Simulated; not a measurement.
# SrZn2Sb2 under changes of volume

One of the cells (27.063 Å³/atom); the others are scaled copies at fixed shape and fractional positions:

```
CELL_PARAMETERS angstrom
4.50000 0.00000 0.00000
-2.25000 3.89711 0.00000
0.00000 0.00000 7.71600
ATOMIC_POSITIONS crystal
Sb 0.66667 0.33333 0.73120
Sb 0.33333 0.66667 0.26880
Sr 0.00000 0.00000 0.00000
Zn 0.66667 0.33333 0.36890
Zn 0.33333 0.66667 0.63110
```

```yaml
Program: an electronic-structure code
Functional: PBE
Potentials_or_basis: built-in PAW
Cutoff: "420 eV (not typed: the program's choice for these potentials)"
k_mesh: 7 × 7 × 4
Occupations: fermi-dirac, width 0.05 eV
Spin: no spin polarisation
```

| volume (Å³/atom) | energy over the lowest point (meV/atom) | pressure (GPa) | largest force (eV/Å) |
| --- | --- | --- | --- |
| 25.439 | 34.07 | 4.9 | 0.163 |
| 25.981 | ? | ? | ? |
| 26.522 | 9.46 | 2.4 | 0.040 |
| 27.063 | 3.03 | 1.4 | 0.037 |
| 27.604 | 0.00 | 0.4 | 0.065 |
| 28.146 | 0.00 | -0.4 | 0.108 |
| 28.687 | 2.76 | -1.2 | 0.147 |

Question: What does the run at 25.981 Å³/atom give?

Answer: Energy over the lowest point 19.66 meV/atom; pressure 3.6 GPa; largest force 0.097 eV/Å.

Worked out: A Birch-Murnaghan fit of order 3 (a polynomial in V^(-2/3)) to the other rows has its minimum at 27.87 Å³/atom with B0 = V·E''(V) = 44 GPa and B' = 4.4 at fixed shape and positions, which overstates the stiffness. It gives 19.65 meV/atom at 25.981 Å³/atom, against the run's 19.66, and -dE/dV = 3.6 GPa, against 3.6.

Energies are extrapolated to zero smearing.

Cost: 7 timed runs behind this (PBE single point; inputs of 5 atoms) took 3.4 to 4.8 s of wall time each (median 3.8 s), on 2 threads of AMD EPYC 7B13 (Zen 3). Launch command: `dft run input.yaml --threads 2 --pin off --max-ram 5120MiB --backend cpu --events-out ev --progress --plain --runs-dir out`. The hosts were shared, so the times are rough. The program was a development build.
